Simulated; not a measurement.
A plane-wave DFT run (scalar-relativistic PAW potentials unless the input names others): input and command.

```yaml
crystal:
  lattice:
    - [4.1968564124, 0.0, 0.0]
    - [0.0, 4.1968564124, 0.0]
    - [0.0, 0.0, 4.1968564124]
  atoms:
    - { symbol: sr, position: [0.0, 0.0, 0.0] }
    - { symbol: B, position: [0.5, 0.5, 0.2031352495] }
    - { symbol: B, position: [0.5, 0.5, 0.7968647505] }
    - { symbol: B, position: [0.2031352495, 0.5, 0.5] }
    - { symbol: B, position: [0.7968647505, 0.5, 0.5] }
    - { symbol: B, position: [0.5, 0.2031352495, 0.5] }
    - { symbol: B, position: [0.5, 0.7968647505, 0.5] }
basis:
  ecutwfc: 420
kpoints:
  mp_grid: { grid: [8, 8, 8] }
hamiltonian:
  xc: pbe
scf:
  occupations: { method: gaussian, width: 0.01 }
  max_iter: 80
output:
  forces: true
  eigenvalues: true
  stress: true
```

```bash
dft run input.yaml --threads 2 --pin off --max-ram 5120MiB --backend cpu --events-out ev --progress --plain --runs-dir out
```

Question: What will the program do with this input?

Answer: The program refuses it, because of an unknown element (crystal.atoms[0].symbol: "Sr" → "sr"). With the sound run's settings it is accepted.

Abridged log:
```
Error: YAML parse error: error: line 7 column 17: `sr` is not an element symbol (H … Og, case-exact)
 --> <input>:7:17
  |
5 |     - [0.0, 0.0, 4.1968564124]
6 |   atoms:
7 |     - { symbol: sr, position: [0.0, 0.0, 0.0] }
  |                 ^ `sr` is not an element symbol (H … Og, case-exact)
8 |     - { symbol: B, position: [0.5, 0.5, 0.2031352495] }
9 |     - { symbol: B, position: [0.5, 0.5, 0.7968647505] }
  |
```